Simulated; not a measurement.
**CaCl2: course of a relaxation**

These are results of DFT r2SCAN, scalar-relativistic, plane waves, PAW, not measurements. (500 eV cutoff, 4×4×6 k-mesh, Gaussian smearing of 0.02 eV, no spin polarisation)

What was changed: uniaxial strain along c, with a, b and atoms relaxed: -1.0 %.

Command:

```bash
dft run input.yaml --threads 1 --pin off --max-ram 2560MiB --backend cpu --events-out ev --progress --plain --runs-dir out
```

Input:

```yaml
crystal:
  lattice:
    - [6.266643522, 0.0, 0.0]
    - [0.0, 6.5061571136, 0.0]
    - [0.0, 0.0, 4.1112517616]
  atoms:
    - { symbol: Ca, position: [0.0, 0.0, 0.0] }
    - { symbol: Ca, position: [0.5, 0.5, 0.5] }
    - { symbol: Cl, position: [0.2721558456, 0.3325118713, 0.0] }
    - { symbol: Cl, position: [0.7278441544, 0.6674881287, 0.0] }
    - { symbol: Cl, position: [0.7721558456, 0.1674881287, 0.5] }
    - { symbol: Cl, position: [0.2278441544, 0.8325118713, 0.5] }
basis:
  ecutwfc: 500
kpoints:
  mp_grid: { grid: [4, 4, 6] }
hamiltonian:
  xc: r2scan
scf:
  occupations: { method: gaussian, width: 0.02 }
output:
  forces: true
  stress: true
  eigenvalues: true
  write_density: true
  write_potential: true
  elf: true
  volumetric_format: npy
relax:
  adjacent_minimum: "off"
  f_tol: 0.008
  max_steps: 40
  cell: { stress_tol: 0.015, fix: [c, angles] }
```

F is the free energy. Steps run on the plane waves of an earlier cell, but the last one, and at times one on the way, on a freshly chosen basis, so a repeated geometry can differ a little in energy. The held parts of the cell keep their stress, so P needn't end at zero.

Steps:

| step | F − F(1) (eV) | largest force component (eV/Å) | V (Å³/atom) | P (GPa) |
| --- | --- | --- | --- | --- |
| 1 | 0.0000 | 0.030 | 27.937 | 0.24 |
| 2 | -0.0005 | 0.007 | 28.000 | 0.10 |
| 3 | -0.0006 | 0.001 | 27.973 | 0.14 |
| 4 | -0.0006 | 0.001 | 27.962 | 0.15 |
| 5 | -0.0006 | 0.000 | 27.947 | 0.15 |
| 6 | -0.0006 | 0.000 | 27.947 | 0.15 |

Relaxed structure:

```cif
data_structure
_symmetry_space_group_name_H-M 'P 1'
_symmetry_Int_Tables_number 1
_cell_length_a 6.2591
_cell_length_b 6.5162
_cell_length_c 4.1113
_cell_angle_alpha 90.000
_cell_angle_beta 90.000
_cell_angle_gamma 90.000
_cell_volume 167.68
loop_
_atom_site_label
_atom_site_type_symbol
_atom_site_fract_x
_atom_site_fract_y
_atom_site_fract_z
_atom_site_occupancy
Ca1 Ca 0.00000 0.00000 0.00000 1
Ca2 Ca 0.50000 0.50000 0.50000 1
Cl1 Cl 0.27008 0.33299 0.00000 1
Cl2 Cl 0.72992 0.66701 0.00000 1
Cl3 Cl 0.77008 0.16701 0.50000 1
Cl4 Cl 0.22992 0.83299 0.50000 1
```

The structure is orthorhombic, space group Pnnm (No. 58). The conventional cell has a = 6.259 Å, b = 6.516 Å, c = 4.111 Å, α = 90.00°, β = 90.00°, γ = 90.00°. Ca (site symmetry 2/m) is surrounded by 6 Cl at 2.74 to 2.75 Å. Around Cl (site symmetry m) lie 3 Ca at 2.74 to 2.75 Å.

The run converged. Time: 2.8 min on 1 thread of Arm Neoverse V2 (shared host), peak memory 0.76 GiB.